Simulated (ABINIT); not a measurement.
# SiC (Moissanite 3C) (F-43m) in ABINIT: further runs

Runs on SiC (Moissanite 3C). Level: PBE. Tasks: single point.

Everything below comes from runs of ABINIT 10.8.3 (patched build). Logs are shortened: lines on timing, memory, paths and dates and some standing lists are left out, and cuts for length are marked. The log counts tension as positive stress, the text compression.

### Step 1. The undisturbed crystal

It takes space group F-43m (No. 216, cubic). The conventional cell has a = 4.358 Å, b = 4.358 Å, c = 4.358 Å, α = 90.00°, β = 90.00°, γ = 90.00°. Si (site symmetry -43m) is surrounded by 4 C at 1.89 Å. Around C (site symmetry -43m) lie 4 Si at 1.89 Å.

### Step 2. Single point, PBE, 10.35 Å³/atom (shear strain of 0 %)

File run.abi:

```
# Pseudopotentials
pp_dirpath "./"
pseudos "Si.GGA_PBE-JTH.xml, C.GGA_PBE-JTH.xml"

# Structure
acell 3.0815713524 3.0815713524 3.0815713524 Angstrom
rprim
     0.0000000000     0.7071067812     0.7071067812
     0.7071067812     0.0000000000     0.7071067812
     0.7071067812     0.7071067812     0.0000000000
ntypat 2
znucl 14 6
natom 2
typat 1 2
xred
     0.0000000000     0.0000000000     0.0000000000
     0.7500000000     0.7500000000     0.7500000000

# Plane-wave basis
ecut 517.016339 eV
pawecutdg 38.0
pawxcdev 0

# k points
kptopt 1
ngkpt 10 10 10
nshiftk 1
shiftk 0.0 0.0 0.0

# Exchange and correlation
ixc 11

# Bands and occupations
nband 8
occopt 3
tsmear 0.05 eV

# SCF cycle
nstep 100
tolvrs 1.0e-9

# Output
iomode 3
prtwf 0
prtden 0
prteig 0
prtebands 0
enunit 2
```

Potentials or basis: JTH PAW PBE v2.0.

Started as:

```
$ abinit run.abi > log 2>&1
```

run.abo:

```text
.Version 10.8.3 of ABINIT
 Symmetries : space group F-4 3 m (#216); Bravais cF (face-center cubic)
================================================================================
 Values of the parameters that define the memory need of the present run
     intxc =       0    ionmov =       0      iscf =      17    lmnmax =       8
     lnmax =       4     mgfft =      24  mpssoang =       2    mqgrid =    3001
     natom =       2  nloc_mem =       2    nspden =       1   nspinor =       1
    nsppol =       1      nsym =      24    n1xccc =       1    ntypat =       2
    occopt =       3   xclevel =       2
       mpw =         564          nfft =       13824          nkpt =          47
 PAW method is used; the additional fine FFT grid is defined by:
   mgfftf=        36    nfftf =     46656
================================================================================
================================================================================

--------------------------------------------------------------------------------
------------- Echo of variables that govern the present computation ------------
--------------------------------------------------------------------------------
 -outvars: echo values of preprocessed input variables --------
            acell      5.8233258935E+00  5.8233258935E+00  5.8233258935E+00 Bohr
              amu      2.80855000E+01  1.20110000E+01
             ecut      1.90000000E+01 Hartree
           enunit           2
              ixc          11
         kptrlatt       10    0    0      0   10    0      0    0   10
          kptrlen      5.82332589E+01
            natom           2
            nband           8
            ngfft          24      24      24
          ngfftdg          36      36      36
             nkpt          47
            nstep         100
             nsym          24
           ntypat           2
           occopt           3
        pawecutdg      3.80000000E+01 Hartree
         pawxcdev           0
           prtden           0
        prtebands           0
           prteig           0
            prtwf           0
            rprim      0.0000000000E+00  7.0710678120E-01  7.0710678120E-01
                       7.0710678120E-01  0.0000000000E+00  7.0710678120E-01
                       7.0710678120E-01  7.0710678120E-01  0.0000000000E+00
          spgroup         216
           tolvrs      1.00000000E-09
           tsmear      1.83746611E-03 Hartree
            typat      1  2
           useylm           1
           xangst      0.0000000000E+00  0.0000000000E+00  0.0000000000E+00
                       3.2685000001E+00  3.2685000001E+00  3.2685000001E+00
            xcart      0.0000000000E+00  0.0000000000E+00  0.0000000000E+00
                       6.1765698426E+00  6.1765698426E+00  6.1765698426E+00
             xred      0.0000000000E+00  0.0000000000E+00  0.0000000000E+00
                       7.5000000000E-01  7.5000000000E-01  7.5000000000E-01
            znucl       14.00000    6.00000

================================================================================

 chkinp: Checking input parameters for consistency.

================================================================================
== DATASET  1 ==================================================================

--- !DatasetInfo
iteration_state: {dtset: 1, }
dimensions: {natom: 2, nkpt: 47, mband: 8, nsppol: 1, nspinor: 1, nspden: 1, mpw: 564, }
cutoff_energies: {ecut:  19.0, pawecutdg:  38.0, }
electrons: {nelect:   8.00000000E+00, charge:   0.00000000E+00, occopt:   3.00000000E+00, tsmear:   1.83746611E-03, }
meta: {optdriver: 0, ionmov: 0, optcell: 0, iscf: 17, paral_kgb: 0, }
...

 Exchange-correlation functional for the present dataset will be:
  GGA: Perdew-Burke-Ernzerhof functional - ixc=11
  J.P.Perdew, K.Burke, M.Ernzerhof, PRL 77, 3865 (1996)

 Real(R)+Recip(G) space primitive vectors, cartesian coordinates (Bohr,Bohr^-1):
 R(1)=  0.0000000  4.1177132  4.1177132  G(1)= -0.1214266  0.1214266  0.1214266
 R(2)=  4.1177132  0.0000000  4.1177132  G(2)=  0.1214266 -0.1214266  0.1214266
 R(3)=  4.1177132  4.1177132  0.0000000  G(3)=  0.1214266  0.1214266 -0.1214266
 Unit cell volume ucvol=  1.3963629E+02 bohr^3
 Angles (23,13,12)=  6.00000000E+01  6.00000000E+01  6.00000000E+01 degrees

 Coarse grid specifications (used for wave-functions):

 getcut: wavevector=  0.0000  0.0000  0.0000  ngfft=  24  24  24
         ecut(hartree)=     19.000   => boxcut(ratio)=   2.10038

 Fine grid specifications (used for densities):

 getcut: wavevector=  0.0000  0.0000  0.0000  ngfft=  36  36  36
         ecut(hartree)=     38.000   => boxcut(ratio)=   2.22779

 getcut : COMMENT -
  Note that boxcut > 2.2 ; recall that boxcut=Gcut(box)/Gcut(sphere) = 2
  is sufficient for exact treatment of convolution.
  Such a large boxcut is a waste : you could raise ecut
  e.g. ecut=   47.149009 Hartrees makes boxcut=2

--- Pseudopotential description ------------------------------------------------
- pspini: atom type   1  psp file is ./Si.GGA_PBE-JTH.xml
 Pseudopotential format is: paw10
 basis_size (lnmax)=  4 (lmn_size=  8), orbitals=   0   0   1   1
 Spheres core radius: rc_sph= 1.90944987
 Shapefunction is BESSEL type: shapef(r,l)=aa(1,l)*jl(q(1,l)*r)+aa(2,l)*jl(q(2,l)*r)
 Radius for shape functions =  1.60149249
 Compensation charge density is not taken into account in XC energy/potential

- pspini: atom type   2  psp file is ./C.GGA_PBE-JTH.xml
 Pseudopotential format is: paw10
 basis_size (lnmax)=  4 (lmn_size=  8), orbitals=   0   0   1   1
 Spheres core radius: rc_sph= 1.50736703
 Shapefunction is SIN type: shapef(r)=[sin(pi*r/rshp)/(pi*r/rshp)]**2
 Radius for shape functions =  1.30052589
 Compensation charge density is not taken into account in XC energy/potential

   7.28524040E+01                                ecore*ucvol(ha*bohr**3)
--------------------------------------------------------------------------------

[... 7 lines left out ...]

     iter   Etot(hartree)      deltaE(h)  residm     nres2
 ETOT  1  -9.7595952906271    -9.760E+00 6.440E-01 2.414E+01
 ETOT  2  -9.7510544203123     8.541E-03 2.838E-02 3.035E+00
 ETOT  3  -9.7487404488170     2.314E-03 3.041E-03 5.172E-01
 ETOT  4  -9.7487330529591     7.396E-06 3.646E-03 4.413E-03
 ETOT  5  -9.7487350695986    -2.017E-06 1.776E-03 6.197E-04
 ETOT  6  -9.7487401259996    -5.056E-06 2.030E-03 1.796E-05
 ETOT  7  -9.7487401375357    -1.154E-08 1.017E-03 1.191E-06
 ETOT  8  -9.7487401665543    -2.902E-08 6.802E-04 5.424E-08
 ETOT  9  -9.7487401711093    -4.555E-09 2.031E-04 1.793E-08
 ETOT 10  -9.7487401724212    -1.312E-09 1.129E-04 1.391E-09
 ETOT 11  -9.7487401726884    -2.672E-10 6.376E-05 1.672E-10

 At SCF step   11       nres2   =  1.67E-10 < tolvrs=  1.00E-09 =>converged.

 Cartesian components of stress tensor (hartree/bohr^3)
  sigma(1 1)= -9.21626980E-05  sigma(3 2)=  0.00000000E+00
  sigma(2 2)= -9.21626980E-05  sigma(3 1)=  0.00000000E+00
  sigma(3 3)= -9.21626980E-05  sigma(2 1)=  0.00000000E+00

--- !ResultsGS
iteration_state: {dtset: 1, }
comment   : Summary of ground state results
lattice_vectors:
- [  0.0000000,   4.1177132,   4.1177132, ]
- [  4.1177132,   0.0000000,   4.1177132, ]
- [  4.1177132,   4.1177132,   0.0000000, ]
lattice_lengths: [   5.82333,    5.82333,    5.82333, ]
lattice_angles: [ 60.000,  60.000,  60.000, ] # degrees, (23, 13, 12)
lattice_volume:   1.3963629E+02
convergence: {deltae: -2.672E-10, res2:  1.672E-10, residm:  6.376E-05, diffor: null, }
etotal    :  -9.74874017E+00
entropy   :   0.00000000E+00
fermie    :   3.10592355E-01
cartesian_stress_tensor: # hartree/bohr^3
- [ -9.21626980E-05,   0.00000000E+00,   0.00000000E+00, ]
- [  0.00000000E+00,  -9.21626980E-05,   0.00000000E+00, ]
- [  0.00000000E+00,   0.00000000E+00,  -9.21626980E-05, ]
pressure_GPa:   2.7115E+00
xred      :
- [  0.0000E+00,   0.0000E+00,   0.0000E+00, Si]
- [  7.5000E-01,   7.5000E-01,   7.5000E-01,  C]
cartesian_forces: # hartree/bohr
- [ -0.00000000E+00,  -0.00000000E+00,  -0.00000000E+00, ]
- [ -0.00000000E+00,  -0.00000000E+00,  -0.00000000E+00, ]
force_length_stats: {min:   0.00000000E+00, max:   0.00000000E+00, mean:   0.00000000E+00, }
...

 Integrated electronic density in atomic spheres:
 ------------------------------------------------
 Atom  Sphere_radius  Integrated_density
    1        1.90945          1.69149177
    2        1.50737          2.56287115

================================================================================

 ----iterations are completed or convergence reached----

 Mean square residual over all n,k,spin=   34.024E-08; max=  63.758E-06
 reduced coordinates (array xred) for    2 atoms
       0.000000000000      0.000000000000      0.000000000000
       0.750000000000      0.750000000000      0.750000000000
 rms dE/dt=  0.0000E+00; max dE/dt=  0.0000E+00; dE/dt below (all hartree)
    1       0.000000000000      0.000000000000      0.000000000000
    2       0.000000000000      0.000000000000      0.000000000000

 cartesian coordinates (angstrom) at end:
    1      0.00000000000000     0.00000000000000     0.00000000000000
    2      3.26850000005054     3.26850000005054     3.26850000005054

 cartesian forces (hartree/bohr) at end:
    1     -0.00000000000000    -0.00000000000000    -0.00000000000000
    2     -0.00000000000000    -0.00000000000000    -0.00000000000000
 frms,max,avg= 0.0000000E+00 0.0000000E+00   0.000E+00  0.000E+00  0.000E+00 h/b

 cartesian forces (eV/Angstrom) at end:
    1     -0.00000000000000    -0.00000000000000    -0.00000000000000
    2     -0.00000000000000    -0.00000000000000    -0.00000000000000
 frms,max,avg= 0.0000000E+00 0.0000000E+00   0.000E+00  0.000E+00  0.000E+00 e/A
 length scales=  5.823325893479  5.823325893479  5.823325893479 bohr
              =  3.081571352400  3.081571352400  3.081571352400 angstroms
 Fermi (or HOMO) energy (hartree) =   0.31059   Average Vxc (hartree)=  -0.42067
 Eigenvalues (hartree) for nkpt=  47  k points:
 kpt#   1, nband=  8, wtk=  0.00100, kpt=  0.0000  0.0000  0.0000 (reduced coord)
  -0.28224    0.28489    0.28489    0.28489    0.51213    0.55206    0.55206    0.55206
      occupation numbers for kpt#   1
   2.00000    2.00000    2.00000    2.00000    0.00000    0.00000    0.00000    0.00000
 prteigrs : prtvol=0 or 1, do not print more k-points.

 Fermi (or HOMO) energy (eV) =   8.45165   Average Vxc (eV)= -11.44707
 Eigenvalues (   eV  ) for nkpt=  47  k points:
 kpt#   1, nband=  8, wtk=  0.00100, kpt=  0.0000  0.0000  0.0000 (reduced coord)
  -7.68010    7.75220    7.75220    7.75220   13.93580   15.02244   15.02244   15.02244
 prteigrs : prtvol=0 or 1, do not print more k-points.

--- !EnergyTerms
iteration_state     : {dtset: 1, }
comment             : Components of total free energy in Hartree
kinetic             :  5.07439842083942E+00
hartree             :  1.17242986952492E+00
xc                  : -4.62216015353113E+00
Ewald energy        : -1.04656108773520E+01
psp_core            :  5.21729746777271E-01
local_psp           : -4.02191720330777E+00
PAW spherical_terms :  2.59239100743497E+00
internal            : -9.74873918961436E+00
'-kT*entropy'       : -5.87931400537793E-10
total_energy        : -9.74873919020229E+00
total_energy_eV     : -2.65276707515927E+02
...

--- !EnergyTermsDC
iteration_state     : {dtset: 1, }
comment             : '"Double-counting" decomposition of free energy'
band_energy         :  5.39653052300196E-01
Ewald energy        : -1.04656108773520E+01
psp_core            :  5.21729746777271E-01
xc_dc               : -1.75509021142180E+00
PAW spherical_terms :  1.41057811759593E+00
internal            : -9.74874017210045E+00
'-kT*entropy'       : -5.87931400537793E-10
total_energy_dc     : -9.74874017268838E+00
total_energy_dc_eV  : -2.65276734250735E+02
...

--- !EnergyTermsWithPAWCore
iteration_state     : {dtset: 1, }
comment             : 'Components of total free energy, including PAW core contributions'
Total energy        : -3.28154817945556E+02
Total energy DC     : -3.28154818928042E+02
Total energy (eV)   : -8.92954749959610E+03
Total energy DC (eV): -8.92954752633091E+03
...

 Cartesian components of stress tensor (hartree/bohr^3)
  sigma(1 1)= -9.21626980E-05  sigma(3 2)=  0.00000000E+00
  sigma(2 2)= -9.21626980E-05  sigma(3 1)=  0.00000000E+00
  sigma(3 3)= -9.21626980E-05  sigma(2 1)=  0.00000000E+00

-Cartesian components of stress tensor (GPa)         [Pressure=  2.7115E+00 GPa]
- sigma(1 1)= -2.71152019E+00  sigma(3 2)=  0.00000000E+00
- sigma(2 2)= -2.71152019E+00  sigma(3 1)=  0.00000000E+00
- sigma(3 3)= -2.71152019E+00  sigma(2 1)=  0.00000000E+00

== END DATASET(S) ==============================================================
================================================================================

 -outvars: echo values of variables after computation  --------
            acell      5.8233258935E+00  5.8233258935E+00  5.8233258935E+00 Bohr
           etotal     -9.7487401727E+00
            fcart     -0.0000000000E+00 -0.0000000000E+00 -0.0000000000E+00
                      -0.0000000000E+00 -0.0000000000E+00 -0.0000000000E+00
            rprim      0.0000000000E+00  7.0710678120E-01  7.0710678120E-01
                       7.0710678120E-01  0.0000000000E+00  7.0710678120E-01
                       7.0710678120E-01  7.0710678120E-01  0.0000000000E+00
           strten     -9.2162697951E-05 -9.2162697951E-05 -9.2162697951E-05
                       0.0000000000E+00  0.0000000000E+00  0.0000000000E+00
           xangst      0.0000000000E+00  0.0000000000E+00  0.0000000000E+00
                       3.2685000001E+00  3.2685000001E+00  3.2685000001E+00
             xred      0.0000000000E+00  0.0000000000E+00  0.0000000000E+00
                       7.5000000000E-01  7.5000000000E-01  7.5000000000E-01
 Calculation completed.
```

It took 8.6 s on 1 thread of Arm Neoverse V1, shared host; peak memory 0.08 GiB.

Results:

| Item | Value |
| --- | --- |
| Free energy | -265.2767 eV |
| Pressure | 2.7 GPa |
| Band gap on the k mesh | 1.36 eV, indirect (least direct gap 4.57 eV) |
| Valence electrons inside the program's atomic spheres | Si 1.69; C 2.56 |

### Step 3. Single point, PBE, 10.34 Å³/atom (shear strain of -4 %)

Edit run.abi of step 2 so:

```diff
@@ -5,6 +5,6 @@
 # Structure
-acell 3.0815713524 3.0815713524 3.0815713524 Angstrom
+acell 3.0818794941 3.0818794941 3.0199399254 Angstrom
 rprim
-     0.0000000000     0.7071067812     0.7071067812
-     0.7071067812     0.0000000000     0.7071067812
+    -0.0141407216     0.7070360811     0.7070360811
+     0.7070360811    -0.0141407216     0.7070360811
      0.7071067812     0.7071067812     0.0000000000
@@ -17,2 +17,5 @@
      0.7500000000     0.7500000000     0.7500000000
+chkprim 0
+chksymtnons 0
+tolsym 1.0e-6
```

Potentials or basis: JTH PAW PBE v2.0.

Started as:

```
$ abinit run.abi > log 2>&1
```

It took 24 s on 1 thread of Arm Neoverse V1, shared host; peak memory 0.09 GiB.

Results (log left out):

| Item | Value |
| --- | --- |
| Free energy | -265.2486 eV |
| Pressure | 3.2 GPa |
| Largest force | 0.330 eV/Å |
| Band gap on the k mesh | 1.18 eV, indirect (least direct gap 4.20 eV) |
| Valence electrons inside the program's atomic spheres | Si 1.68; C 2.58 |
